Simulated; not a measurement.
Ti as a strained film

All numbers below come from DFT r2SCAN, scalar-relativistic, plane waves, PAW. Settings: 500 eV cutoff, 24×24×12 k-mesh, Gaussian smearing of 0.10 eV, no spin polarisation.

Reference structure (relaxed):

```yaml
crystal:
  lattice:
    - [2.93580, 0.00000, 0.00000]
    - [-1.46790, 2.54247, 0.00000]
    - [0.00000, 0.00000, 4.63619]
  atoms:
    - { symbol: Ti, position: [0.33333, 0.66667, 0.25000] }
    - { symbol: Ti, position: [0.66667, 0.33333, 0.75000] }
```

The a-b plane is strained alike in both directions, as on a substrate, while c and the atoms relax within the symmetry that the strain leaves. Stress is positive in compression; energies are free energies at the smearing used, per atom. In a metal the modulus and the response of c depend on the k mesh and the smearing, and in simple metals such as Al they can be off by tens of per cent.

```tsv
strain (%)	c (Å)	σ in plane (GPa)	ΔE (meV/atom)
-3.0	4.7484	7.04	22.14
-2.0	4.7099	4.60	9.66
-1.0	4.6733	2.22	2.33
+0.0	4.6362	-0.01	0.00
+1.0	4.6010	-2.12	2.35
+2.0	4.5668	-4.12	9.14
+3.0	4.5321	-5.95	20.10
```

Q: Get the biaxial modulus twice, from the stresses and from the energies of the innermost pair.

A: From stress: M = −Δσ/Δε = (2.22 − (-2.12)) / 0.020 = 217 GPa. Two in-plane directions each store σε/2, so the energy density is Mε²: M = (mean ΔE)/(V ε²) = 2.34 meV / (17.303 Å³ × 0.010²) × 0.16022 GPa Å³/meV = 217 GPa. The two agree.

Q: How well does Mε², with M from the stresses, predict the outermost points?

A: 21.1 meV predicted against 22.1 computed at -3.0 %; 21.1 meV predicted against 20.1 computed at +3.0 %. The departures hold terms beyond second order and the noise of the energies.

Q: How does c respond, and up to what thickness can a film with 1 % or 2 % misfit stay coherent on a thick substrate?

A: c answers with ε_c = −0.78 ε. In an isotropic solid that ratio is 2ν/(1 − ν), so ν = r/(2 + r) = 0.28. A film of thickness h stores Mε²h per area, 21.7 mJ/m² per nm at 1 %. The Matthews–Blakeslee balance for pure edge misfit dislocations, h = b/(8πf(1 + ν)) × (ln(h/b) + 1), with b taken as the in-plane vector a = 2.94 Å, solved by iteration, gives 3.0 nm at f = 1 % and 1.0 nm at 2 %. This is an isotropic estimate in which the moduli cancel; the real Burgers vector, glide system, anisotropy and slow kinetics can shift it by a factor of a few, mostly upward.

Wall time of the runs with 2 atoms in the input, where recorded: r2SCAN single point, 59 s; r2SCAN cell relaxation (6 runs), 2.8 to 3.4 min each. They ran on one thread of Intel Xeon at 2.5 GHz (Skylake/Cascade Lake). Launch command: `dft run input.yaml --threads 1 --pin off --max-ram 2560MiB --backend cpu --events-out ev --progress --plain --runs-dir out`. The times give a sense of scale, and aren't a controlled comparison. The hosts were shared with other jobs. The program was a development build.
